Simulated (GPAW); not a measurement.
# TiAs (P6_3/mmc) in GPAW: notebook

Runs on TiAs. Level: PBEsol. Tasks: relaxation of cell and atoms.

Program: GPAW 26.7.0. These are calculated values, not measurements. Logs are shortened: lines on timing, memory, paths and dates and some standing lists are left out, and cuts for length are marked. The log counts tension as positive stress, the text compression.

### Step 1. The crystal as given

The structure is hexagonal, space group P6_3/mmc (No. 194). Conventional cell: a = 3.680 Å, b = 3.680 Å, c = 6.024 Å, α = 90.00°, β = 90.00°, γ = 120.00°. As (site symmetry -6m2) is surrounded by 6 Ti at 2.60 Å. Ti (site symmetry -3m) is surrounded by 6 As at 2.60 Å.

The cell is a database's computed one.

### Step 2. Relaxation of cell and atoms, PBEsol, target pressure 5 GPa, at which the enthalpy is minimised

File run.py:

```python
from ase import Atoms
from ase.filters import FrechetCellFilter
from ase.io import write
from ase.optimize import BFGS
from ase.units import GPa
from gpaw import GPAW, PW, setup_paths

setup_paths.insert(0, '.')

atoms = Atoms(['As', 'As', 'Ti', 'Ti'],
              cell=[[3.6801875022, 0.0, 0.0],
                    [-1.8400937511, 3.1871358676, 0.0],
                    [0.0, 0.0, 6.02366704]],
              scaled_positions=[[0.3333333333, 0.6666666667, 0.25],
                                [0.6666666667, 0.3333333333, 0.75],
                                [0.0, 0.0, 0.0],
                                [0.0, 0.0, 0.5]],
              pbc=True)

calc = GPAW(mode=PW(600),
            xc='PBEsol',
            kpts={'size': (6, 6, 3), 'gamma': True},
            occupations={'name': 'fermi-dirac', 'width': 0.05},
            nbands=33,
            convergence={'density': 1e-05, 'forces': 0.0001},
            maxiter=150,
            txt='gpaw.txt')
atoms.calc = calc
opt = BFGS(FrechetCellFilter(atoms, scalar_pressure=5 * GPa), trajectory='relax.traj', logfile='-')
done = opt.run(fmax=0.02, steps=60)
calc.write('gs.gpw')
write('result.traj', atoms)
print('Converged:', done)
print('Cell:', atoms.cell.cellpar().round(4))
print('Volume:', round(atoms.get_volume(), 4))
print(atoms.get_scaled_positions().round(5))
```

Potentials or basis: PAW data sets generated in the run's folder for this functional, pw.

The run is started by

```console
$ gpaw-setup -f PBEsol As Ti
$ OMP_NUM_THREADS=1 python run.py
```

gpaw.txt:

```text
__  _  _
 | _ |_)|_||  |
 |__||  | ||/\| - 26.7.0

Input parameters:
  mode=PW(ecut=600.0),
  convergence={'density': 1e-05, 'forces': 0.0001},
  kpts=MonkhorstPack(size=(6, 6, 3), gamma=True),
  maxiter=150,
  nbands=33,
  occupations=Occupations(name='fermi-dirac', width=0.05),
  xc=XC(name='PBEsol')

Diagonalizing LCAO Hamiltonian
Converting LCAO to pw mode

            As

       Tis

       Ti

Atoms  # Å, Bohr magnetons
|   | symbol |         x |        y |        z |    initial magnetic moments |
|---|--------|-----------|----------|----------|-----------------------------|
| 0 |     As | -0.000000 | 2.124757 | 1.505917 | ( 0.0000,  0.0000,  0.0000) |
| 1 |     As |  1.840094 | 1.062379 | 4.517750 | ( 0.0000,  0.0000,  0.0000) |
| 2 |     Ti |  0.000000 | 0.000000 | 0.000000 | ( 0.0000,  0.0000,  0.0000) |
| 3 |     Ti |  0.000000 | 0.000000 | 3.011834 | ( 0.0000,  0.0000,  0.0000) |

Unit cell  # Å
| periodic |         x |        y |        z |  lengths |     angles |
|----------|-----------|----------|----------|----------|------------|
|      yes |  3.680188 | 0.000000 | 0.000000 | 3.680188 |  90.000000 |
|      yes | -1.840094 | 3.187136 | 0.000000 | 3.680188 |  90.000000 |
|      yes |  0.000000 | 0.000000 | 6.023667 | 6.023667 | 120.000000 |

Number of symmetries: 12
Symmetry operations  # r_c * U_cc + t_c -> r_c
|    | kind |            matrix            |
|----|------|------------------------------|
|  0 |  σ   |  1, 1, 0,  0,-1, 0,  0, 0, 1 |
|  1 |  S6  |  1, 1, 0, -1, 0, 0,  0, 0,-1 |
|  2 |  E   |  1, 0, 0,  0, 1, 0,  0, 0, 1 |
|  3 |  C2  |  1, 0, 0, -1,-1, 0,  0, 0,-1 |
|  4 |  C2  |  0, 1, 0,  1, 0, 0,  0, 0,-1 |
|  5 |  C3  |  0, 1, 0, -1,-1, 0,  0, 0, 1 |
|  6 |  S6  |  0,-1, 0,  1, 1, 0,  0, 0,-1 |
|  7 |  σ   |  0,-1, 0, -1, 0, 0,  0, 0, 1 |
|  8 |  σ   | -1, 0, 0,  1, 1, 0,  0, 0, 1 |
|  9 |  i   | -1, 0, 0,  0,-1, 0,  0, 0,-1 |
| 10 |  C3  | -1,-1, 0,  1, 0, 0,  0, 0, 1 |
| 11 |  C2  | -1,-1, 0,  0, 1, 0,  0, 0,-1 |
[... 192 lines left out ...]
No gap
No difference between direct/indirect transitions

Stress tensor  # eV/Ang^3
|        x |        y |        z |
|----------|----------|----------|
| 0.022185 | 0.000000 | 0.000000 |
| 0.000000 | 0.022185 | 0.000000 |
| 0.000000 | 0.000000 | 0.020566 |

Forces  # eV/Ang
|        x |       y |        z |
|----------|---------|----------|
| -0.00000 | 0.00000 | -0.00000 |  # As   0
| -0.00000 | 0.00000 |  0.00000 |  # As   1
|  0.00000 | 0.00000 |  0.00000 |  # Ti   2
|  0.00000 | 0.00000 |  0.00000 |  # Ti   3

Interpolating wave functions to new cell

            As

       Tis

       Ti

Atoms  # Å, Bohr magnetons
|   | symbol |         x |         y |        z |    initial magnetic moments |
|---|--------|-----------|-----------|----------|-----------------------------|
| 0 |     As | -0.000000 |  2.117613 | 1.501006 | ( 0.0000,  0.0000,  0.0000) |
| 1 |     As |  1.833906 |  1.058806 | 4.503019 | ( 0.0000,  0.0000,  0.0000) |
| 2 |     Ti |  0.000000 | -0.000000 | 0.000000 | ( 0.0000,  0.0000,  0.0000) |
| 3 |     Ti |  0.000000 |  0.000000 | 3.002013 | ( 0.0000,  0.0000,  0.0000) |

Unit cell  # Å
| periodic |         x |        y |        z |  lengths |     angles |
|----------|-----------|----------|----------|----------|------------|
|      yes |  3.667813 | 0.000000 | 0.000000 | 3.667813 |  90.000000 |
|      yes | -1.833906 | 3.176419 | 0.000000 | 3.667813 |  90.000000 |
|      yes |  0.000000 | 0.000000 | 6.004026 | 6.004026 | 120.000000 |

Number of symmetries: 12
Symmetry operations  # r_c * U_cc + t_c -> r_c
|    | kind |            matrix            |
|----|------|------------------------------|
|  0 |  σ   |  1, 1, 0,  0,-1, 0,  0, 0, 1 |
|  1 |  S6  |  1, 1, 0, -1, 0, 0,  0, 0,-1 |
|  2 |  E   |  1, 0, 0,  0, 1, 0,  0, 0, 1 |
|  3 |  C2  |  1, 0, 0, -1,-1, 0,  0, 0,-1 |
|  4 |  C2  |  0, 1, 0,  1, 0, 0,  0, 0,-1 |
|  5 |  C3  |  0, 1, 0, -1,-1, 0,  0, 0, 1 |
|  6 |  S6  |  0,-1, 0,  1, 1, 0,  0, 0,-1 |
|  7 |  σ   |  0,-1, 0, -1, 0, 0,  0, 0, 1 |
|  8 |  σ   | -1, 0, 0,  1, 1, 0,  0, 0, 1 |
|  9 |  i   | -1, 0, 0,  0,-1, 0,  0, 0,-1 |
| 10 |  C3  | -1,-1, 0,  1, 0, 0,  0, 0, 1 |
| 11 |  C2  | -1,-1, 0,  0, 1, 0,  0, 0,-1 |
[... 134 lines left out ...]
SCF iterations
|iter     | |      energy | eigst |  dens |force |
|---------|-|-------------|-------|-------|------|
|iter:   1| |  -28.389493 | -1.96 |       |      |
|iter:   2| |  -28.387603 | -4.09 | -2.19 |      |
|iter:   3| |  -28.381586c| -3.59 | -2.24 |      |
|iter:   4| |  -28.381159c| -4.76 | -2.79 |      |
|iter:   5| |  -28.381119c| -5.53 | -3.24 |      |
|iter:   6| |  -28.381123c| -6.23 | -3.61 |      |
|iter:   7| |  -28.381117c| -7.51c| -3.72 |      |
|iter:   8| |  -28.381117c| -7.81c| -4.62 |      |
|iter:   9| |  -28.381117c| -8.61c| -4.98 |      |
|iter:  10| |  -28.381117c| -9.35c| -6.03c|      |
|iter:  11| |  -28.381117c|-10.14c| -6.72c|-5.23c|

Converged in 11 steps
Energy contributions relative to reference atoms: (reference = -169314.381454)

Energy contributions:
  Kinetic:          39.056243
  Coulomb:         -37.303937
  Zero:             -0.043467
  External:          0.000000
  Xc:              -30.079257
  Entropy:          -0.021400
  Spinorbit:         0.000000
  ----------------------------
  Free energy:     -28.391817
  Extrapolated:    -28.381117

dipole moment: (-11.687183, -20.242794, -19.131338)  # |e|*Ang

Fermi level: 8.685
Eigenvalues  # (at kpt = [0.000, 0.000, 0.000])
| band index |      eig [eV] | occ [0-2] |
|------------|---------------|-----------|
|          0 |       -48.433 |     2.000 |
|        ... |               |           |
|         10 |         2.606 |     2.000 |
|         11 |         5.750 |     2.000 |
|         12 |         5.750 |     2.000 |
|         13 |         7.268 |     2.000 |
|         14 |         8.418 |     1.990 |
|         15 |         8.418 |     1.990 |
[... 8 lines left out ...]
|         24 |        12.886 |     0.000 |
|         25 |        14.030 |     0.000 |
|        ... |               |           |
|         32 |        21.048 |     0.000 |

No gap
No difference between direct/indirect transitions

Stress tensor  # eV/Ang^3
|         x |        y |        z |
|-----------|----------|----------|
|  0.015223 | 0.000000 | 0.000000 |
| -0.000000 | 0.015223 | 0.000000 |
|  0.000000 | 0.000000 | 0.012312 |

Forces  # eV/Ang
|        x |        y |        z |
|----------|----------|----------|
|  0.00000 |  0.00000 | -0.00000 |  # As   0
|  0.00000 | -0.00000 |  0.00000 |  # As   1
| -0.00000 |  0.00000 |  0.00000 |  # Ti   2
| -0.00000 |  0.00000 |  0.00000 |  # Ti   3

Interpolating wave functions to new cell

            As

       TiAs

       Ti
[... 715 lines left out ...]
No gap
No difference between direct/indirect transitions

Stress tensor  # eV/Ang^3
|         x |         y |         z |
|-----------|-----------|-----------|
| -0.027112 | -0.000000 |  0.000000 |
| -0.000000 | -0.027112 |  0.000000 |
|  0.000000 |  0.000000 | -0.036768 |

Forces  # eV/Ang
|        x |       y |        z |
|----------|---------|----------|
| -0.00000 | 0.00000 | -0.00002 |  # As   0
| -0.00000 | 0.00000 |  0.00002 |  # As   1
|  0.00000 | 0.00000 |  0.00000 |  # Ti   2
| -0.00000 | 0.00000 |  0.00000 |  # Ti   3

Interpolating wave functions to new cell

            As

       TiAs

       Ti

Atoms  # Å, Bohr magnetons
|   | symbol |         x |         y |         z |    initial magnetic moments |
|---|--------|-----------|-----------|-----------|-----------------------------|
| 0 |     As | -0.000000 |  2.074545 |  1.487092 | ( 0.0000,  0.0000,  0.0000) |
| 1 |     As |  1.796609 |  1.037273 |  4.461284 | ( 0.0000,  0.0000,  0.0000) |
| 2 |     Ti | -0.000000 |  0.000000 | -0.000000 | ( 0.0000,  0.0000,  0.0000) |
| 3 |     Ti | -0.000000 | -0.000000 |  2.974188 | ( 0.0000,  0.0000,  0.0000) |
[... 957 lines left out ...]
Stress tensor  # eV/Ang^3
|         x |         y |         z |
|-----------|-----------|-----------|
| -0.031053 | -0.000000 |  0.000000 |
| -0.000000 | -0.031053 | -0.000000 |
|  0.000000 | -0.000000 | -0.030845 |

Forces  # eV/Ang
|        x |        y |        z |
|----------|----------|----------|
|  0.00000 | -0.00000 |  0.00001 |  # As   0
| -0.00000 |  0.00000 | -0.00001 |  # As   1
| -0.00000 | -0.00000 |  0.00000 |  # Ti   2
|  0.00000 | -0.00000 |  0.00000 |  # Ti   3

# Writing to gs.gpw (mode='')
```

Run time: 6.2 min. Hardware: 1 thread of Arm Neoverse N1, shared host; peak memory 0.28 GiB.

Results:

```
Free energy                                            : -28.3543 eV
Relaxed volume                                         : 16.54 Å³/atom
Relaxed cell                                           : a = 3.571 Å, b = 3.571 Å, c = 5.989 Å, α = 90.00°, β = 90.00°, γ = 120.00°
Space group after relaxing (to 0.05 Å)                 : P6_3/mmc (No. 194)
Energy change on relaxing (the enthalpy is what falls) : +6.6 meV/atom
Ionic steps                                            : 9
Pressure after relaxing                                : 5.0 GPa
Band gap on the k mesh                                 : none (metal or under the smearing width)
```

The path:
| step | energy change (eV) | largest force (eV/Å) | pressure (GPa) | volume (Å³) |
| --- | --- | --- | --- | --- |
| 1 | 0.0000 | 0.0000 | -3.47 | 70.65 |
| 2 | -0.0109 | 0.0000 | -2.28 | 69.95 |
| 3 | 0.0353 | 0.0000 | 5.60 | 66.04 |
| 4 | 0.0259 | 0.0000 | 4.99 | 66.30 |
| 5 | 0.0239 | 0.0000 | 4.86 | 66.35 |
| 6 | 0.0161 | 0.0000 | 4.35 | 66.51 |
| 7 | 0.0173 | 0.0000 | 4.38 | 66.44 |
| 8 | 0.0237 | 0.0000 | 4.76 | 66.23 |
| 9 | 0.0266 | 0.0000 | 4.96 | 66.14 |

Final structure:
```cif
data_structure
_symmetry_space_group_name_H-M 'P 1'
_symmetry_Int_Tables_number 1
_cell_length_a 3.5709
_cell_length_b 3.5709
_cell_length_c 5.9894
_cell_angle_alpha 90.000
_cell_angle_beta 90.000
_cell_angle_gamma 120.000
_cell_volume 66.14
loop_
_atom_site_label
_atom_site_type_symbol
_atom_site_fract_x
_atom_site_fract_y
_atom_site_fract_z
_atom_site_occupancy
As1 As 0.33333 0.66667 0.25000 1
As2 As 0.66667 0.33333 0.75000 1
Ti1 Ti 0.00000 0.00000 0.00000 1
Ti2 Ti 0.00000 0.00000 0.50000 1
```

Caveat: the real-space grid changes only in steps as the cell moves.

### Step 3. Relaxation of cell and atoms, PBEsol, target pressure 10 GPa, at which the enthalpy is minimised

run.py, as its differences from that of step 2:

```diff
@@ -28,3 +28,3 @@
 atoms.calc = calc
-opt = BFGS(FrechetCellFilter(atoms, scalar_pressure=5 * GPa), trajectory='relax.traj', logfile='-')
+opt = BFGS(FrechetCellFilter(atoms, scalar_pressure=10 * GPa), trajectory='relax.traj', logfile='-')
 done = opt.run(fmax=0.02, steps=60)
```

Potentials or basis: PAW data sets generated in the run's folder for this functional, pw.

The run is started by

```console
$ gpaw-setup -f PBEsol As Ti
$ OMP_NUM_THREADS=1 python run.py
```

Wall time 4.7 min (1 thread of Arm Neoverse N1, shared host); peak memory 0.27 GiB.

Results (log left out):

* Free energy: -28.2549 eV
* Relaxed volume: 16.03 Å³/atom
* Relaxed cell: a = 3.522 Å, b = 3.522 Å, c = 5.968 Å, α = 90.00°, β = 90.00°, γ = 120.00°
* Space group after relaxing (to 0.05 Å): P6_3/mmc (No. 194)
* Energy change on relaxing (the enthalpy is what falls): +31.5 meV/atom
* Ionic steps: 7
* Pressure after relaxing: 9.8 GPa
* Band gap on the k mesh: none (metal or under the smearing width)

The path:
| step | energy change (eV) | largest force (eV/Å) | pressure (GPa) | volume (Å³) |
| --- | --- | --- | --- | --- |
| 1 | 0.0000 | 0.0000 | -3.47 | 70.65 |
| 2 | -0.0146 | 0.0000 | -1.56 | 69.54 |
| 3 | 0.1614 | 0.0000 | 11.41 | 63.77 |
| 4 | 0.1234 | 0.0000 | 9.92 | 64.31 |
| 5 | 0.1217 | 0.0000 | 9.85 | 64.32 |
| 6 | 0.1159 | 0.0000 | 9.47 | 64.26 |
| 7 | 0.1260 | 0.0000 | 9.84 | 64.11 |

Final structure:
```yaml
crystal:
  lattice:
    - [3.52204, 0.00000, 0.00000]
    - [-1.76102, 3.05017, 0.00000]
    - [0.00000, 0.00000, 5.96756]
  atoms:
    - { symbol: As, position: [0.33333, 0.66667, 0.25000] }
    - { symbol: As, position: [0.66667, 0.33333, 0.75000] }
    - { symbol: Ti, position: [0.00000, 0.00000, 0.00000] }
    - { symbol: Ti, position: [0.00000, 0.00000, 0.50000] }
```

Levels at points of the mesh, in eV from the Fermi level:
| k point | band 13 | band 14 | band 15 | band 16 | band 17 | band 18 | band 19 | band 20 | band 21 | band 22 |
| --- | --- | --- | --- | --- | --- | --- | --- | --- | --- | --- |
| (0.00, 0.00, 0.00) | -2.89 | -1.54 | -0.15 | -0.15 | -0.05 | -0.05 | 0.80 | 1.28 | 1.28 | 1.69 |
| (0.50, 0.50, 0.00) | -3.85 | -3.16 | -3.03 | -1.71 | -1.19 | 0.44 | 1.22 | 1.39 | 1.76 | 1.80 |

Caveat: the real-space grid changes only in steps as the cell moves.

### Step 4. Relaxation of cell and atoms, PBEsol, target pressure 20 GPa, at which the enthalpy is minimised

run.py, as its differences from that of step 3:

```diff
@@ -28,3 +28,3 @@
 atoms.calc = calc
-opt = BFGS(FrechetCellFilter(atoms, scalar_pressure=10 * GPa), trajectory='relax.traj', logfile='-')
+opt = BFGS(FrechetCellFilter(atoms, scalar_pressure=20 * GPa), trajectory='relax.traj', logfile='-')
 done = opt.run(fmax=0.02, steps=60)
```

The run is started by

```console
$ gpaw-setup -f PBEsol As Ti
$ OMP_NUM_THREADS=1 python run.py
```

Wall time 7.6 min (1 thread of Arm Neoverse N1, shared host); peak memory 0.29 GiB.

Results (log left out):

| Property | Result |
| --- | --- |
| Free energy | -27.8706 eV |
| Relaxed volume | 15.00 Å³/atom |
| Relaxed cell | a = 3.342 Å, b = 3.342 Å, c = 6.203 Å, α = 90.00°, β = 90.00°, γ = 120.00° |
| Space group after relaxing (to 0.05 Å) | P6_3/mmc (No. 194) |
| Energy change on relaxing (the enthalpy is what falls) | +129.0 meV/atom |
| Ionic steps | 13 |
| Pressure after relaxing | 20.1 GPa |
| Band gap on the k mesh | none (metal or under the smearing width) |

The path:
```
step  energy change (eV)  largest force (eV/Å)  pressure (GPa)  volume (Å³)
   1              0.0000                0.0000           -3.47        70.65
   2             -0.0166                0.0000           -0.05        68.72
   3              0.5842                0.0000           23.78        59.95
   4              0.4243                0.0000           19.64        61.10
   5              0.4308                0.0000           19.83        61.03
   6              0.5002                0.0000           21.51        60.33
   7              0.4829                0.0000           20.80        60.45
   8              0.4647                0.0000           19.78        60.57
   9              0.5216                0.0000           20.85        60.00
  10              0.7005                0.0000           22.40        58.87
  11              0.5438                0.0000           20.63        59.81
  12              0.5131                0.0000           20.10        60.04
  13              0.5160                0.0000           20.08        60.02
```

Final structure:
```cif
data_structure
_symmetry_space_group_name_H-M 'P 1'
_symmetry_Int_Tables_number 1
_cell_length_a 3.3424
_cell_length_b 3.3424
_cell_length_c 6.2034
_cell_angle_alpha 90.000
_cell_angle_beta 90.000
_cell_angle_gamma 120.000
_cell_volume 60.02
loop_
_atom_site_label
_atom_site_type_symbol
_atom_site_fract_x
_atom_site_fract_y
_atom_site_fract_z
_atom_site_occupancy
As1 As 0.33333 0.66667 0.25000 1
As2 As 0.66667 0.33333 0.75000 1
Ti1 Ti 0.00000 0.00000 0.00000 1
Ti2 Ti 0.00000 0.00000 0.50000 1
```

Levels at points of the mesh, in eV from the Fermi level:
| k point | band 13 | band 14 | band 15 | band 16 | band 17 | band 18 | band 19 | band 20 | band 21 | band 22 |
| --- | --- | --- | --- | --- | --- | --- | --- | --- | --- | --- |
| (0.00, 0.00, 0.00) | -2.28 | -1.61 | 0.18 | 0.18 | 0.30 | 0.30 | 0.32 | 1.85 | 1.85 | 2.14 |
| (0.50, 0.50, 0.00) | -4.03 | -2.99 | -2.72 | -1.62 | -0.44 | 0.01 | 1.37 | 2.04 | 2.27 | 2.63 |

Caveat: the real-space grid changes only in steps as the cell moves; the volume moved by over 15 % at a fixed basis, so the end points are rough.

### Step 5. Relaxation of cell and atoms, PBEsol, target pressure 30 GPa, at which the enthalpy is minimised

run.py, as its differences from that of step 4:

```diff
@@ -28,3 +28,3 @@
 atoms.calc = calc
-opt = BFGS(FrechetCellFilter(atoms, scalar_pressure=20 * GPa), trajectory='relax.traj', logfile='-')
+opt = BFGS(FrechetCellFilter(atoms, scalar_pressure=30 * GPa), trajectory='relax.traj', logfile='-')
 done = opt.run(fmax=0.02, steps=60)
```

The run is started by

```console
$ gpaw-setup -f PBEsol As Ti
$ OMP_NUM_THREADS=1 python run.py
```

Wall time 7 min (1 thread of Arm Neoverse N1, shared host); peak memory 0.31 GiB.

It converged, with:

```
Free energy                                            : -27.4259 eV
Relaxed volume                                         : 14.31 Å³/atom
Relaxed cell                                           : a = 3.253 Å, b = 3.253 Å, c = 6.244 Å, α = 90.00°, β = 90.00°, γ = 120.00°
Space group after relaxing (to 0.05 Å)                 : P6_3/mmc (No. 194)
Energy change on relaxing (the enthalpy is what falls) : +240.7 meV/atom
Ionic steps                                            : 12
Pressure after relaxing                                : 30.0 GPa
Band gap on the k mesh                                 : none (metal or under the smearing width)
```

Stress tensor (GPa, compression positive):
```
30.11  0.00  0.00
 0.00 30.11  0.00
 0.00  0.00 29.92
```

The path:
```tsv
step	energy change (eV)	largest force (eV/Å)	pressure (GPa)	volume (Å³)
1	0.0000	0.0000	-3.47	70.65
2	-0.0107	0.0000	1.54	67.91
3	0.8164	0.0000	29.25	58.57
4	0.8564	0.0000	30.16	58.34
5	0.9317	0.0000	31.86	57.89
6	1.0036	0.0001	33.33	57.42
7	0.9890	0.0001	32.57	57.42
8	0.9821	0.0002	31.15	57.13
9	0.9992	0.0002	29.94	57.06
10	0.9816	0.0001	30.06	57.13
11	0.9011	0.0000	29.84	57.58
12	0.9628	0.0001	30.05	57.22
```

Final structure:
```yaml
crystal:
  lattice:
    - [3.25288, 0.00000, 0.00000]
    - [-1.62644, 2.81708, 0.00000]
    - [0.00000, 0.00000, 6.24446]
  atoms:
    - { symbol: As, position: [0.33333, 0.66667, 0.25000] }
    - { symbol: As, position: [0.66667, 0.33333, 0.75000] }
    - { symbol: Ti, position: [0.00000, 0.00000, 0.00000] }
    - { symbol: Ti, position: [0.00000, 0.00000, 0.50000] }
```

Levels at points of the mesh, in eV from the Fermi level:
| k point | band 14 | band 15 | band 16 | band 17 | band 18 | band 19 | band 20 | band 21 |
| --- | --- | --- | --- | --- | --- | --- | --- | --- |
| (0.00, 0.00, 0.00) | -1.72 | 0.17 | 0.29 | 0.29 | 0.50 | 0.50 | 1.99 | 1.99 |
| (0.50, 0.50, 0.00) | -2.90 | -2.61 | -1.65 | -0.17 | -0.10 | 1.48 | 2.38 | 2.58 |

Caveat: the real-space grid changes only in steps as the cell moves; the volume moved by over 15 % at a fixed basis, so the end points are rough.

### Step 6. The runs side by side

```csv
cell,target pressure,gap on the mesh (eV),pressure (GPa)
relaxed to 5 GPa,5 GPa,none,5.0
relaxed to 10 GPa,10 GPa,none,9.8
relaxed to 20 GPa,20 GPa,none,20.1
relaxed to 30 GPa,30 GPa,none,30.0
```

Alike in all rows: task relaxation of cell and atoms; level PBEsol; potentials or basis PAW data sets generated in the run's folder for this functional, pw; no spin polarisation; k mesh 6 × 6 × 3; cutoff (eV) 600; smearing fermi-dirac 0.05 eV.

Caveats: the real-space grid changes only in steps as the cell moves; the volume moved by over 15 % at a fixed basis, so the end points are rough (some runs).

Total energies depend on the potentials used, so only differences within one code and one set of settings carry meaning.
